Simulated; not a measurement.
**Ga2Cu: how the axes shrink under pressure**

Ga2Cu, P4/mmm, a = 2.804 Å, c = 5.743 Å. The structure is a COD entry; whether it is the stable form wasn't checked. The program: PBEsol, PAW, 420 eV, Γ-centred 16×16×8 mesh on 3 atoms, Gaussian smearing 0.10 eV; no spin polarisation. Cell and atoms are relaxed at each pressure, and no other structure is tried, so the rows at high pressure may lie past a change of phase. y = 100 ln(c/c0) with c0 = 5.7426 Å, so nearly a change in per cent. The pressures are the targets, met within 0.02 GPa.

```tsv
P (GPa)	y	100 ln(a/a0)
-3.0	0.85	1.36
0.0	0.00	0.00
3.0	-0.75	-1.14
8.0	-1.70	-2.79
15.0	-2.72	-4.69
30.0	?	?
60.0	-6.23	-12.20
```

Fit y = c1 P + c2 P² to the other rows, give the linear compressibility along c, and predict the missing y.

Least squares on the rows shown. y = −0.2183 P + 0.001910 P². The linear compressibility along c is −c1/100 = 2.18 per TPa, against 3.61 along a from the same fit to the last column (its missing entry is -7.82): the crystal is softer along a at low pressure. The runs next to zero pressure give 2.67 and 4.16, so a parabola over the whole range misstates the start. With a term in P³ added, the coefficient of P becomes -0.2617, 20 % more, which shows how far this figure hangs on the form. At P = 30.0 the fit asked for gives -4.83. The run gave -4.23, so the fit is 0.60 too low, 8.5 % of the span of the series, against an rms of 0.11 on the fitted rows. With a term in P³ added, a fit to the same known rows predicts -3.83, a smaller miss on the other side. The parabola turns at P = 57.1, between the two outer rows, which can neither show nor exclude a turn there.

Run times: 7 of the runs behind this (inputs of 3 atoms) needed 50 to 71 s of wall time each (median 54 s), on one thread of Arm Neoverse V2. For example: PBEsol cell relaxation, 59 s. Launch command: `dft run input.yaml --threads 1 --pin off --max-ram 2560MiB --backend cpu --events-out ev --progress --plain --runs-dir out`. The hosts were shared, so the times are rough. The program was a development build.
